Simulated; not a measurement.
The system is Mo2N.

```
Mo N
1.0
    -2.10000    2.10000    4.00000
     2.10000   -2.10000    4.00000
     2.10000    2.10000   -4.00000
Mo N
4 2
Direct
  0.74200 0.74200 0.00000
  0.49200 0.99200 0.50000
  0.00800 0.50800 0.50000
  0.25800 0.25800 0.00000
  0.75000 0.25000 0.50000
  0.00000 0.00000 0.00000
```

Base run:

| Quantity | Value |
| --- | --- |
| Program | unnamed code |
| Functional | PBEsol |
| Potentials or basis | built-in PAW |
| Cutoff | 420 eV |
| Density cutoff | 1680 eV |
| k mesh | 9 × 9 × 9 |
| Occupations | fermi-dirac, width 0.05 eV |
| Spin | spin-orbit coupling, no magnetisation |

Its results: band gap on the k mesh none (metal or under the smearing width); pressure 1.3 GPa; largest force 0.225 eV/Å.

**Question.** The run is repeated on the same cell with these changes: spin from spin-orbit coupling, no magnetisation to no spin polarisation; potential files from those of the base run to others of the same set; hubbard terms from none to Mo d U = 7 eV; hubbard projectors from none to ortho-atomic (the default). What comes out?

**Answer.** Band gap on the k mesh none (metal or under the smearing width); pressure 8.5 GPa; largest force 1.214 eV/Å.

Several settings changed at once, so the effect can't be laid on one alone.

Caveats: the PAW data sets come from PBE, with cores solved anew for the run's functional, which leaves a small shift of forces and pressure; U without spin polarisation on a metal has little footing (some runs); forces of over 1 eV/Å show positions far from the minimum, so gaps and moduli don't describe the material at rest (some runs).

Not every run made on this cell is shown here.

Wall times with 6 atoms in the input: PBEsol+U band structure, 24 s; PBEsol band structure with spin-orbit coupling, 2.9 min. They ran on 2 threads of Arm Neoverse V1. Launch command: `dft run input.yaml --threads 2 --pin off --max-ram 5632MiB --backend cpu --events-out ev --progress --plain --runs-dir out`. The times give a sense of scale, and aren't a controlled comparison. The hosts were shared with other jobs. The program was a development build.
